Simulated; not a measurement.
Runs of the program on InBi. The structure is tetragonal, space group P4/nmm (No. 129). The conventional cell has a = 4.959 Å, b = 4.959 Å, c = 4.840 Å, α = 90.00°, β = 90.00°, γ = 90.00°. Bi (site symmetry 4mm) is surrounded by 4 In at 3.12 Å. In (site symmetry -4m2) has 4 Bi at 3.12 Å and 4 In at 3.51 Å as nearest neighbours.

```csv
task,level,cell,smearing,gap on the mesh (eV),pressure (GPa),relaxed volume (Å³/atom),largest force (eV/Å)
single point,PBE,as given,gaussian 0.018 eV,none,1.9,-,0.10
single point,PBE,as given,gaussian 0.025 eV,none,1.9,-,0.10
relaxation of cell and atoms,PBE+D3(BJ),relaxed,fermi-dirac 0.05 eV,-,0.0,29.35,-
relaxation of cell and atoms,PBEsol+D3(BJ),relaxed,fermi-dirac 0.05 eV,-,0.0,(a),-
single point,PBE,as given,gaussian 0.017 eV,none,1.9,-,0.10
single point,PBE,as given,gaussian 0.024 eV,none,1.9,-,0.10
single point,PBE,as given,gaussian 0.023 eV,none,1.9,-,0.10
single point,PBE,as given,gaussian 0.019 eV,none,1.9,-,0.10
```

Alike in all rows: potentials or basis built-in PAW; no spin polarisation; k mesh 6 × 6 × 6; cutoff (eV) 420.

Question: Fill in the values left out.

Answer: (a) 27.44.

Caveats: spin-orbit coupling is left out, which moves the levels of the heavy elements; the plane-wave basis is chosen anew once the cell has moved, so the energies of steps on either side of that aren't comparable (some runs); the PAW data sets come from PBE, with cores solved anew for the run's functional, which leaves a small shift of forces and pressure (some runs).

A k mesh can miss the band edges, and the runs leave out spin-orbit coupling on Bi, In.

A gap of «none» marks a metal or a gap under the smearing width.

Wall time of the runs with 4 atoms in the input: PBE single point (6 runs), 4 to 5.1 s each; PBE+D3(BJ) cell relaxation, 27 s; PBEsol+D3(BJ) cell relaxation, 31 s. They ran on 2 threads of Intel Xeon Platinum 8259CL (Skylake/Cascade Lake). Launch command: `dft run input.yaml --threads 2 --pin off --max-ram 5632MiB --backend cpu --events-out ev --progress --plain --runs-dir out`. Each time covers all that its run computed. The hosts were shared, so the times are rough. The program was a development build.
